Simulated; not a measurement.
# TaSeS (P3m1): a series of runs

The runs below take TaSeS through relaxation of cell and atoms, with PBEsol, PBEsol+D3(BJ), PBEsol+D3(BJ)-ATM, PBEsol+D4.

Program: an electronic-structure code. These are calculated values, not measurements. Logs are shortened: lines on timing, memory, paths and dates and some standing lists are left out, and cuts for length are marked.

**1. Starting point**

The structure is trigonal, space group P3m1 (No. 156). Conventional cell: a = 3.433 Å, b = 3.433 Å, c = 6.400 Å, α = 90.00°, β = 90.00°, γ = 120.00°. Ta (site symmetry 3m) is surrounded by 3 S at 2.49 Å and 3 Se at 2.62 Å. Se (site symmetry 3m) has 3 Ta at 2.62 Å as nearest neighbours. Around S (site symmetry 3m) lie 3 Ta at 2.49 Å.

The cell comes from a database or a generator and needn't be the stable form of this composition.

**2. Relaxation of cell and atoms, PBEsol**

input.yaml

```yaml
crystal:
  lattice:
    - [3.4333277683, 0.0, 0.0]
    - [-1.7166638842, 2.9733490669, 0.0]
    - [0.0, 0.0, 6.39995]
  atoms:
    - { symbol: Ta, position: [0.0, 0.0, 0.010597] }
    - { symbol: Se, position: [0.6666666667, 0.3333333333, 0.743908] }
    - { symbol: S, position: [0.3333333333, 0.6666666667, 0.245495] }
hamiltonian:
  xc: pbesol
  pseudopotentials: { kind: paw }
kpoints:
  mp_grid: { grid: [9, 9, 4] }
scf:
  occupations: { method: fermi_dirac, width: 0.05 }
output:
  forces: true
  stress: true
  eigenvalues: true
relax:
  f_tol: 0.01
  max_steps: 40
  cell: { stress_tol: 0.05 }
```

Potentials or basis: built-in PAW.

Run with:

```
$ dft run input.yaml --threads 2 --pin off --max-ram 5632MiB --backend cpu --events-out ev --progress --plain --runs-dir out
```

Standard output:

```text
Warning: RAYON_NUM_THREADS=2 ignored (pool sized by the plan → 2); use --threads N
Engine: dft, x86_64-unknown-linux-gnu
Pseudopotentials: kind: paw
Pseudopotential: Ta, paw, valence charge 13, recommended cutoff 420 eV (normal), Ta.paw
Pseudopotential: Se, paw, valence charge 16, recommended cutoff 420 eV (normal), Se.paw
Pseudopotential: S, paw, valence charge 6, recommended cutoff 420 eV (normal), S.paw
Functional definition: PBEsol
  exchange = pbesol_x
  correlation = pbesol_c
Crystal: 3 atoms, lattice volume = 65.334 Å³
Basis set: ecut = 420 eV, 1305 PW (Γ), exchange–correlation on 48×48×90 points (8 copies of the dense FFT grid, shifted against one another)
Bands: 22, of which v1, the nominal top of the filled ones, is band 18 counted from 1 (17 counted from 0)
Symmetry: 6 space group operations
Space group: P3m1 (ITA 156), of the structure as read, at distance tolerance 4.0e-5 Å
k-points: 43 of 324 (time reversal used)
Non-local potential: Ta, projectors of the file, l = 0: 3, l = 1: 2, l = 2: 2, l = 3: 1
Non-local potential: Se, projectors of the file, l = 0: 2, l = 1: 2, l = 2: 3, l = 3: 1
Non-local potential: S, projectors of the file, l = 0: 2, l = 1: 2, l = 2: 2
PAW form: soft (Blöchl's): semilocal exchange-correlation on the pseudo side does not see the compensation charge
PAW frozen core: Ta, regenerated for the run's functional, and the local potential with it (the file was generated under x = pbe(κ = 0.804, μ = 0.2195149727645171), c = pbe(β = 0.06672455060314922))
PAW frozen core: Se, regenerated for the run's functional, and the local potential with it (the file was generated under x = pbe(κ = 0.804, μ = 0.2195149727645171), c = pbe(β = 0.06672455060314922))
PAW frozen core: S, regenerated for the run's functional, and the local potential with it (the file was generated under x = pbe(κ = 0.804, μ = 0.2195149727645171), c = pbe(β = 0.06672455060314922))
PAW one-centre angular grid: Ta, 590 points (default); XC on 64 Gauss nodes
PAW one-centre angular grid: Se, 590 points (default); XC on 64 Gauss nodes
PAW one-centre angular grid: S, 110 points (default); XC on 64 Gauss nodes
Initial density: superposition of atomic densities (neutral atoms: chi_scale 0, normalization atom), corrected by the library's trained network
Initial wavefunctions: pseudopotential atomic-orbital guess
Functional: x = pbesol(κ = 0.804, μ = 0.12345679012345678), c = pbesol(β = 0.046)
SCF iter   1: F=—  HF=-16118.419352 eV  |F-HF|=—  |Δ(HF+E_count)|=         —  Δρ=4.15e-3  dr2=1.99e-2  ethr=1.77e-3  ⟨swp⟩=5.9  Hψ=4515  notcnv=0
preconditioner: auto → LDOS  [metal: Δε(μ)=0.029 eV  Ē_g=8.342 eV  σ=0.050 eV  W_gap=0.14  n_scr=22 (ndim 8)  ℏωp=18.9 eV  f_vac=0.045  D(μ)=2.03/eV (n_scr^D=22)  β→1.0]
SCF iter   2: F=—  HF=-16118.416659 eV  |F-HF|=—  |Δ(HF+E_count)|=   2.69e-3  Δρ=1.58e-3  dr2=1.30e-3  ethr=5.68e-5  ⟨swp⟩=2.5  Hψ=2007  notcnv=0
SCF iter   3: F=—  HF=-16118.416189 eV  |F-HF|=—  |Δ(HF+E_count)|=   4.69e-4  Δρ=5.78e-4  dr2=3.84e-4  ethr=3.71e-6  ⟨swp⟩=2.0  Hψ=1659  notcnv=0
SCF iter   4: F=—  HF=-16118.416049 eV  |F-HF|=—  |Δ(HF+E_count)|=   1.40e-4  Δρ=2.42e-4  dr2=7.27e-5  ethr=1.10e-6  ⟨swp⟩=2.0  Hψ=1641  notcnv=0
SCF iter   5: F=—  HF=-16118.416036 eV  |F-HF|=—  |Δ(HF+E_count)|=   1.31e-5  Δρ=5.17e-5  dr2=2.96e-6  ethr=2.08e-7  ⟨swp⟩=2.0  Hψ=1245  notcnv=0
SCF iter   6: F=—  HF=-16118.416036 eV  |F-HF|=—  |Δ(HF+E_count)|=   5.85e-7  Δρ=1.11e-5  dr2=1.09e-7  ethr=8.45e-9  ⟨swp⟩=2.3  Hψ=1451  notcnv=0
SCF iter   7: F=-16118.416036 eV  HF=-16118.416036 eV  |F-HF|=1.28e-9  |Δ(HF+E_count)|=   8.85e-9  Δρ=2.75e-6  dr2=5.11e-9  ethr=2.86e-10  ⟨swp⟩=4.8  Hψ=3166  notcnv=0
SCF 1 converged in 7 iterations: F = -16118.416036 eV  dr2 = 5.11e-9
relax step   1: F+E_penalty+E_count = -16118.41603563 eV  Δ(F+E_penalty+E_count) = +0.000e0 eV  max|allowed force component| = 4.253e-1 eV/Å  Δτ_max = 0.0000 Å  P = -4.379 GPa  Ω = 65.334 Å³  (7 SCF iters, dr2 threshold 1.00e-7 eV, accepted)
Crystal: 3 atoms, lattice volume = 59.437 Å³
Basis set: ecut = 420 eV, 1185 PW (Γ), exchange–correlation on 48×48×90 points (8 copies of the dense FFT grid, shifted against one another)
Initial density: handed on by an earlier stage of this run
Initial wavefunctions: those handed on with the density
iter 1 solved again at ethr=1.78e-3 eV; its pass at ethr=3.10e-3 eV (dr2=6.23e-1 eV) is discarded
[... 41 lines left out ...]
relax step   5: F+E_penalty+E_count = -16118.46196672 eV  Δ(F+E_penalty+E_count) = -4.551e-4 eV  max|allowed force component| = 7.433e-3 eV/Å  Δτ_max = 0.0154 Å  P = +0.060 GPa  Ω = 60.025 Å³  energy of the carried Pulay correction = +8.470e-4 eV  (5 SCF iters, dr2 threshold 2.11e-7 eV, accepted)
Crystal: 3 atoms, lattice volume = 60.181 Å³
iter 1 solved again at ethr=7.92e-7 eV; its pass at ethr=3.10e-3 eV (dr2=2.77e-4 eV) is discarded
SCF iter   1: F=—  HF=-16118.462055 eV  |F-HF|=—  |Δ(HF+E_count)|=         —  Δρ=4.24e-4  dr2=2.74e-4  ethr=7.92e-7  ⟨swp⟩=2.0  Hψ=4875  notcnv=0
preconditioner: auto → LDOS  [metal: Δε(μ)=0.048 eV  Ē_g=8.643 eV  σ=0.050 eV  W_gap=0.24  n_scr=22 (ndim 8)  ℏωp=19.7 eV  f_vac=0.015  D(μ)=1.74/eV (n_scr^D=10)  β→1.0]
SCF iter   2: F=—  HF=-16118.462029 eV  |F-HF|=—  |Δ(HF+E_count)|=   2.53e-5  Δρ=2.94e-4  dr2=1.27e-4  ethr=7.84e-7  ⟨swp⟩=2.0  Hψ=1581  notcnv=0
SCF iter   3: F=—  HF=-16118.461997 eV  |F-HF|=—  |Δ(HF+E_count)|=   3.21e-5  Δρ=3.51e-5  dr2=1.34e-6  ethr=3.62e-7  ⟨swp⟩=2.0  Hψ=1260  notcnv=0
SCF iter   4: F=—  HF=-16118.461976 eV  |F-HF|=—  |Δ(HF+E_count)|=   2.12e-5  Δρ=8.20e-6  dr2=5.36e-8  ethr=3.84e-9  ⟨swp⟩=2.0  Hψ=1290  notcnv=0
SCF iter   5: F=-16118.461976 eV  HF=-16118.461976 eV  |F-HF|=3.17e-9  |Δ(HF+E_count)|=   1.15e-9  Δρ=1.95e-6  dr2=2.56e-9  ethr=7.54e-11  ⟨swp⟩=5.4  Hψ=3855  notcnv=0
SCF 6 converged in 5 iterations: F = -16118.461976 eV  dr2 = 2.56e-9
relax step   6: F+E_penalty+E_count = -16118.46197590 eV  Δ(F+E_penalty+E_count) = -9.185e-6 eV  max|allowed force component| = 1.983e-3 eV/Å  Δτ_max = 0.0040 Å  P = -0.000 GPa  Ω = 60.181 Å³  energy of the carried Pulay correction = +8.211e-4 eV  (5 SCF iters, dr2 threshold 2.64e-8 eV, accepted)
Initial wavefunctions: pseudopotential atomic-orbital guess (no wavefunctions were taken with the density)
iter 1 solved again at ethr=8.24e-8 eV; its pass at ethr=3.10e-3 eV (dr2=2.88e-5 eV) is discarded
SCF iter   1: F=—  HF=-16118.461359 eV  |F-HF|=—  |Δ(HF+E_count)|=         —  Δρ=7.13e-5  dr2=3.46e-7  ethr=8.24e-8  ⟨swp⟩=3.0  Hψ=6899  notcnv=0
preconditioner: auto → LDOS  [metal: Δε(μ)=0.048 eV  Ē_g=8.641 eV  σ=0.050 eV  W_gap=0.24  n_scr=22 (ndim 8)  ℏωp=19.7 eV  f_vac=0.015  D(μ)=1.74/eV (n_scr^D=10)  β→1.0]
SCF iter   2: F=—  HF=-16118.461337 eV  |F-HF|=—  |Δ(HF+E_count)|=   2.14e-5  Δρ=1.03e-5  dr2=1.13e-7  ethr=9.87e-10  ⟨swp⟩=2.0  Hψ=1708  notcnv=0
SCF iter   3: F=—  HF=-16118.461337 eV  |F-HF|=—  |Δ(HF+E_count)|=   1.92e-7  Δρ=4.99e-6  dr2=1.16e-8  ethr=3.23e-10  ⟨swp⟩=2.0  Hψ=1664  notcnv=0
SCF iter   4: F=—  HF=-16118.461337 eV  |F-HF|=—  |Δ(HF+E_count)|=   4.19e-9  Δρ=8.87e-7  dr2=1.92e-10  ethr=3.33e-11  ⟨swp⟩=2.0  Hψ=1654  notcnv=0
SCF iter   5: F=-16118.461337 eV  HF=-16118.461337 eV  |F-HF|=1.82e-12  |Δ(HF+E_count)|=  6.91e-11  Δρ=1.18e-7  dr2=3.39e-12  ethr=1.00e-12  ⟨swp⟩=6.8  Hψ=4885  notcnv=0
SCF 7 converged in 5 iterations: F = -16118.461337 eV  dr2 = 3.39e-12
relax step   7: F+E_penalty+E_count = -16118.46133725 eV  Δ(F+E_penalty+E_count) = +6.387e-4 eV  max|allowed force component| = 2.194e-3 eV/Å  Δτ_max = 0.0000 Å  P = -0.009 GPa  Ω = 60.181 Å³  stress off target by 9.39e-3 GPa  SCF on the basis re-selected at this cell (its energy is not comparable with the rows above)  (5 SCF iters)
basis re-selected at this cell: Δ(F+E_penalty+E_count) = +6.387e-4 eV, ΔP = -0.009 GPa vs the last step (what re-selecting the basis moved, of the pressure what is left beyond the Pulay correction that the steps carried, after the strain that the cell walked since its last selection, with what the two solves' SCF thresholds leave and, on support functions, any second-order correction that the steps lacked; it is no measure of the basis error at this ecutwfc). This SCF's stress stands 9.39e-3 GPa from its target on what of the cell is left free (relax.cell.stress_tol is 5.00e-2 GPa) and its largest allowed force component is 2.19e-3 eV/Å (relax.f_tol is 1.00e-2 eV/Å): within both
SCF converged after 5 iterations
Free energy (F): -16118.461337 eV
Harris-Foulkes:  -16118.461337 eV  (|F-HF|=1.82e-12)
Internal energy: -16118.447643 eV  (E = F + TS)
E sigma→0 (E₀):  -16118.454490 eV
Entropy (-TS):   -0.013694 eV (-4.565 meV/atom)
Fermi energy:    11.447597 eV
--- Per-component energies (eV) ---
  E_band       = -525.352023
  E_kinetic    = 592.536761
  E_local      = -3727.236767  (includes V_loc(G=0)·N_el)
  E_nonlocal   = -546.982979
  E_hartree    = 1724.618102
  E_xc         = -417.333830
  E_vxc        = -390.440920  (∫ρ·V_xc dr)
  E_paw        = -10724.538322  (= ΣΔE_a)
  E_vpaw       = 97.536171  (= ΣTr[D̂ρ^β])
  E_aug_tail   = -0.000444  (compensation charges beyond the density's cutoff)
  E_ewald      = -3020.794212
  E_core_change = 1.284046  (= ΣΔE_core)
  E_smearing   = -0.013694  (= −TS)
  E_closure    = 0.000000  (closes the sum)
  Σ components = -16118.461337   (vs F -16118.461337, Δ=0.00e0)
--- Forces (eV/Å), atoms counted from 1 ---
  atom   1  Ta    -0.00000000    -0.00000000    -0.00127973
  atom   2  Se     0.00000000     0.00000000    -0.00091473
  atom   3  S      0.00000000    -0.00000000     0.00219349
  max |Σ_I F_I| component: 9.73e-7 eV/Å
--- Stress (GPa, compression-positive) ---
       -0.009388      -0.000000      -0.000000
       -0.000000      -0.009388       0.000000
       -0.000000       0.000000      -0.007637
  P = ⅓ Tr σ = -0.0088 GPa (-0.088 kbar)
--- Band table (eV; the first three rows and the last of 43) ---
  k-point 0: bands = ["-57.1576", "-36.3760", "-36.3760", "-36.3661", "-36.3661", "-36.3608", "-23.6368", "-23.6072", "-23.6072", "-3.5355", "-1.7646", "4.5015", "7.9487", "7.9487", "10.2220", "11.3485", "11.3797", "11.3797", "11.7027", "11.7027", "15.3211", "15.3211"]
  k-point 1: bands = ["-57.1576", "-36.3760", "-36.3760", "-36.3661", "-36.3661", "-36.3608", "-23.6369", "-23.6072", "-23.6072", "-3.3977", "-2.0171", "5.0376", "7.9659", "7.9659", "8.9073", "11.2903", "11.2903", "11.6865", "11.6865", "12.0732", "15.5364", "15.5364"]
  k-point 2: bands = ["-57.1577", "-36.3760", "-36.3760", "-36.3661", "-36.3661", "-36.3608", "-23.6369", "-23.6072", "-23.6072", "-3.1977", "-2.3230", "5.8563", "7.7102", "7.9836", "7.9836", "11.2045", "11.2045", "11.6714", "11.6714", "12.3817", "15.7610", "15.7610"]
  k-point 42: bands = ["-57.1445", "-36.3751", "-36.3747", "-36.3664", "-36.3660", "-36.3591", "-23.7966", "-23.7927", "-23.5745", "-1.3701", "-1.3480", "6.1069", "6.2212", "6.2289", "7.6043", "8.0520", "8.0852", "12.5842", "12.6521", "13.0138", "16.3882", "16.6611"]
--- Relaxed structure (6 steps of the walk, 6 accepted, 1 SCFs on fresh bases) ---
  F+E_penalty+E_count = -16118.46133725 eV   max|allowed force component| = 2.194e-3 eV/Å   (the final SCF, on the basis selected at the relaxed cell)
  cell:  # Å, volume = 60.1806 Å³
    - [3.3727149801913106, 2.8357996865926098e-11, -1.0069465193171334e-32]
    - [-1.6863574901202136, 2.9208568525558256, -4.8231251925972456e-33]
    - [-1.877014899569835e-32, -2.121842929948509e-32, 6.108948812244607]
  atoms:
    - { symbol: Ta, position: [1.0260242781228052e-35, -7.772770304762237e-34, 0.010580223852572427] }
    - { symbol: Se, position: [0.6666666666666666, 0.3333333333333333, 0.7326626029290878] }
    - { symbol: S, position: [0.33333333333333326, 0.6666666666666666, 0.2567571732183396] }
```

Run time: 18 s. Hardware: 2 threads of Intel Xeon Platinum 8375C at 2.90GHz (Ice Lake), shared host; peak memory 0.49 GiB.

What came out:

| Item | Value |
| --- | --- |
| Free energy | -16118.4613 eV |
| Relaxed volume | 20.06 Å³/atom |
| Relaxed cell | a = 3.373 Å, b = 3.373 Å, c = 6.109 Å, α = 90.00°, β = 90.00°, γ = 120.00° |
| Space group after relaxing (to 0.05 Å) | P3m1 (No. 156) |
| Energy gained by relaxing | 15.1 meV/atom |
| Ionic steps | 7 |
| Pressure after relaxing | 0.0 GPa |
| Band gap on the k mesh | none (metal or under the smearing width) |

Forces in eV/Å, atoms in the order of the input:
```
Ta   0.000  0.000 -0.001
Se   0.000  0.000 -0.001
S    0.000  0.000  0.002
```

The path:
```csv
step,energy change (eV),largest force (eV/Å),volume (Å³)
1,0.0000,0.4253,65.33
2,-0.0071,0.6520,59.44
3,-0.0431,0.0358,61.39
4,-0.0455,0.0065,60.61
5,-0.0459,0.0075,60.02
6,-0.0459,0.0020,60.18
7,-0.0453,0.0022,60.18
```

Final structure:
```yaml
crystal:
  lattice:
    - [3.37271, 0.00000, 0.00000]
    - [-1.68636, 2.92086, 0.00000]
    - [0.00000, 0.00000, 6.10895]
  atoms:
    - { symbol: Ta, position: [0.00000, 0.00000, 0.01058] }
    - { symbol: Se, position: [0.66667, 0.33333, 0.73266] }
    - { symbol: S, position: [0.33333, 0.66667, 0.25676] }
```

Levels at points of the mesh, in eV from the Fermi level:
```tsv
k point	band 16	band 17	band 18	band 19	band 20	band 21
(0.00, 0.00, 0.00)	-0.10	-0.07	-0.07	0.26	0.26	3.87
(0.00, 0.00, -0.50)	-0.24	-0.24	0.22	0.22	0.93	4.31
```

Caveat: the plane-wave basis is chosen anew once the cell has moved, so the energies of steps on either side of that aren't comparable; this functional lacks dispersion, which binds the layers, so the pressure and a relaxed spacing across them are unreliable; the PAW data sets come from PBE, with cores solved anew for the run's functional, which leaves a small shift of forces and pressure. Spin-orbit coupling is left out, which matters for the levels of Ta.

**3. Relaxation of cell and atoms, PBEsol+D3(BJ)**

Edit input.yaml of step 2 so:

```diff
@@ -12,2 +12,3 @@
   pseudopotentials: { kind: paw }
+  dispersion: d3bj
 kpoints:
```

Potentials or basis: built-in PAW.

Run with:

```
$ dft run input.yaml --threads 2 --pin off --max-ram 5632MiB --backend cpu --events-out ev --progress --plain --runs-dir out
```

Run time: 21 s. Hardware: 2 threads of Intel Xeon Platinum 8375C at 2.90GHz (Ice Lake), shared host; peak memory 0.49 GiB.

It converged, with:

```
Free energy                            : -16119.7487 eV
Relaxed volume                         : 18.44 Å³/atom
Relaxed cell                           : a = 3.324 Å, b = 3.324 Å, c = 5.782 Å, α = 90.00°, β = 90.00°, γ = 120.00°
Space group after relaxing (to 0.05 Å) : P3m1 (No. 156)
Energy gained by relaxing              : 70.4 meV/atom
Ionic steps                            : 8
Pressure after relaxing                : 0.0 GPa
Band gap on the k mesh                 : none (metal or under the smearing width)
```

The path:
```csv
step,energy change (eV),largest force (eV/Å),volume (Å³)
1,0.0000,0.4076,65.33
2,-0.1408,0.7926,56.44
3,-0.2083,0.0679,54.65
4,-0.2111,0.0292,55.84
5,-0.2123,0.0082,55.25
6,-0.2123,0.0283,55.34
7,-0.2123,0.0004,55.31
8,-0.2113,0.0003,55.31
```

Final structure:
```xyz
3
Lattice="3.3237 0.0000 0.0000 -1.6618 2.8784 0.0000 0.0000 0.0000 5.7816" Properties=species:S:1:pos:R:3 pbc="T T T"
Ta    0.0000    0.0000    0.0622
Se    1.6618    0.9595    4.1384
S     0.0000    1.9189    1.5810
```

Levels at points of the mesh, in eV from the Fermi level:
| k point | band 15 | band 16 | band 17 | band 18 | band 19 | band 20 |
| --- | --- | --- | --- | --- | --- | --- |
| (0.00, 0.00, 0.00) | -0.81 | -0.20 | 0.04 | 0.04 | 0.31 | 0.31 |
| (0.00, 0.00, -0.50) | -3.43 | -0.32 | -0.32 | 0.23 | 0.23 | 1.05 |

Caveat: the volume moved by over 15 %; the plane-wave basis is chosen anew once the cell has moved, so the energies of steps on either side of that aren't comparable; the PAW data sets come from PBE, with cores solved anew for the run's functional, which leaves a small shift of forces and pressure. Spin-orbit coupling is left out, which matters for the levels of Ta.

(Continued in part 2 of 2.)
